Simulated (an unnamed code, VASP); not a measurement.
This is a calculation of TiS for VASP 6.6.1.

The input run.py:

```python
from ase.calculators.vasp import Vasp
from ase.dft.bandgap import bandgap
from ase.spacegroup import crystal

atoms = crystal(
    ['Ti', 'S'],
    basis=[[0.6666666667, 0.3333333333, 0.0], [0.0, 0.0, 0.5]],
    spacegroup=187,
    setting=1,
    cellpar=[3.26717078, 3.26717078, 3.21706211, 90.0, 90.0, 120.0],
    primitive_cell=True,
)
calc = Vasp(
    directory='calc',
    xc='pbesol',
    pp='PBE',
    setups='gw',
    prec='Accurate',
    encut=550,
    ediff=1e-06,
    ismear=0,
    sigma=0.02,
    lreal=False,
    lasph=True,
    nelm=100,
    algo='Normal',
    isif=2,
    lwave=False,
    lcharg=True,
    lelf=True,
    lvhar=True,
    kpts=[9, 9, 8],
    gamma=True,
    nbands=16,
)
atoms.calc = calc

print('energy (eV):', atoms.get_potential_energy())
print('free energy (eV):', atoms.get_potential_energy(force_consistent=True))
print('forces (eV/A):')
print(atoms.get_forces())
print('stress (eV/A^3, Voigt):', atoms.get_stress())
print('Fermi level (eV):', calc.get_fermi_level())
gap, top, bottom = bandgap(calc)
print('band gap (eV):', gap, 'from (spin, k, band)', top, 'to', bottom)
```

Potentials or basis: VASP PAW PBE potentials, release 64 (Ti_sv_GW, S_GW).

Command:

```bash
$ python run.py
```

Q: Set up the same calculation for the unnamed code. Potentials there: unnamed-code PAW.

A: As run (the cutoff follows the program's own potentials):

Contents of input.yaml:

```yaml
crystal:
  lattice:
    - [3.2671707815, 0.0, 0.0]
    - [-1.6335853908, 2.8294528953, 0.0]
    - [0.0, 0.0, 3.21706211]
  atoms:
    - { symbol: Ti, position: [0.6666666667, 0.3333333333, 0.0] }
    - { symbol: S, position: [0.0, 0.0, 0.5] }
hamiltonian:
  xc: pbesol
  pseudopotentials: { kind: paw }
kpoints:
  mp_grid: { grid: [9, 9, 8] }
scf:
  occupations: { method: gaussian, width: 0.02 }
output:
  forces: true
  stress: true
  eigenvalues: true
```

Potentials or basis: unnamed-code PAW.

The run is started by

```sh
$ dft run input.yaml --threads 1 --pin off --max-ram 3584MiB --backend cpu --events-out ev --progress --plain --runs-dir out
```

Both were run:

|  | VASP | unnamed code | unnamed code less VASP |
| --- | --- | --- | --- |
| gap on the k mesh at the Fermi level (eV) | none | none | - |
| pressure (GPa) | -6.2 | -5.5 | +0.69 |
| largest component of the traceless stress (GPa) | 0.56 | 0.57 | +0.014 |

A gap of «none» marks a metal or a gap that the smearing closes.

Caveats: the PAW data sets were made with another functional, which shifts forces and pressure a little (VASP); the PAW data sets come from PBE, with cores solved anew for the run's functional, which leaves a small shift of forces and pressure (unnamed code).

Run times:

- unnamed code: 1.9 s of wall time on 1 thread of an Intel Xeon at 2.3 GHz, started by `dft run input.yaml --threads 1 --pin off --max-ram 3584MiB --backend cpu --events-out ev --progress --plain --runs-dir out`.

Each time is that of a single run on a shared host, so it is rough. A time includes anything else that the run computed. The unnamed code was a development build. These times show the scale of the cost.
